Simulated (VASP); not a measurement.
Set up this calculation in VASP 6.6.1, as the native input.

- Task: single point
- Functional: PBE
- Potentials or basis: VASP PAW PBE potentials, release 64 (Br, Li)
- Cutoff: 500 eV
- k mesh: 8 × 8 × 8
- Occupations: gaussian, width 0.05 eV
- Spin: no spin polarisation
- Further INCAR settings: ALGO = Normal; EDIFF = 1e-07

The structure of LiBr lies in POSCAR:

```
LiBr
3.89
    0.000000000000      0.707107969152      0.707107969152
    0.707107969152      0.000000000000      0.707107969152
    0.707107969152      0.707107969152      0.000000000000
Br Li
1 1
Direct
    0.5000000000      0.5000000000      0.5000000000
    0.0000000000      0.0000000000      0.0000000000
```

The input as run:

INCAR

```
SYSTEM = LiBr
  ALGO = Normal
  EDIFF = 1E-7
  ENCUT = 500
  GGA = PE
  ISIF = 2
  ISMEAR = 0
  LASPH = .TRUE.
  LCHARG = .FALSE.
  LREAL = .FALSE.
  LWAVE = .FALSE.
  NELM = 100
  PREC = Accurate
  SIGMA = 0.05
```

KPOINTS

```
k-points
0
G
  8 8 8
  0 0 0
```

Potentials or basis: VASP PAW PBE potentials, release 64 (Br, Li).

Launch:

```sh
$ cat potpaw_PBE.64/Br/POTCAR potpaw_PBE.64/Li/POTCAR > POTCAR
$ mpirun -np 1 vasp_std > vasp.out
```

It gave:

The pressure is 0.2 GPa and the band gap on the k mesh is 4.94 eV, direct.

Run time: 5.2 s on 1 thread of AMD EPYC 9R45 96-Core Processor (Zen 5), with other jobs on the host, peak memory 0.12 GiB.
